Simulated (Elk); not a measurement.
**BaTe in Elk: the effect of functional**

BaTe:

```xyz
2
Lattice="0.0000 3.4100 3.4100 3.4100 0.0000 3.4100 3.4100 3.4100 0.0000" Properties=species:S:1:pos:R:3 pbc="T T T"
Ba    0.0000    0.0000    0.0000
Te    3.4100    3.4100    3.4100
```

Alike in all runs:

```yaml
Program: Elk 11.2.3 (patched build)
Task: band structure
Potentials_or_basis: APW+lo
rgkmax: 8
k_mesh: 7 × 7 × 7
Occupations: fermi-dirac, width 0.05 eV
Spin: no spin polarisation
```

```tsv
functional	gap on the mesh (eV)
LDA	1.36
PBEsol	1.39
TB-mBJ	?
```

**Question.** What does the run with functional TB-mBJ give?

**Answer.** gap on the mesh 2.11 eV.

Caveats: spin-orbit coupling is left out, which moves the levels of the heavy elements; some core charge leaks from the spheres; this is a model potential without an energy functional, so only levels have meaning (some runs).

A k mesh can miss the band edges.

Runs at the PBE level aren't shown here.

Wall time of the runs with 2 atoms in the input: LDA band structure, 21 s; PBEsol band structure, 21 s; TB-mBJ band structure, 2.4 min. They ran on 2 threads of Intel Xeon Platinum 8259CL (Skylake/Cascade Lake). Each time covers all that its run computed. The hosts were shared with other jobs.
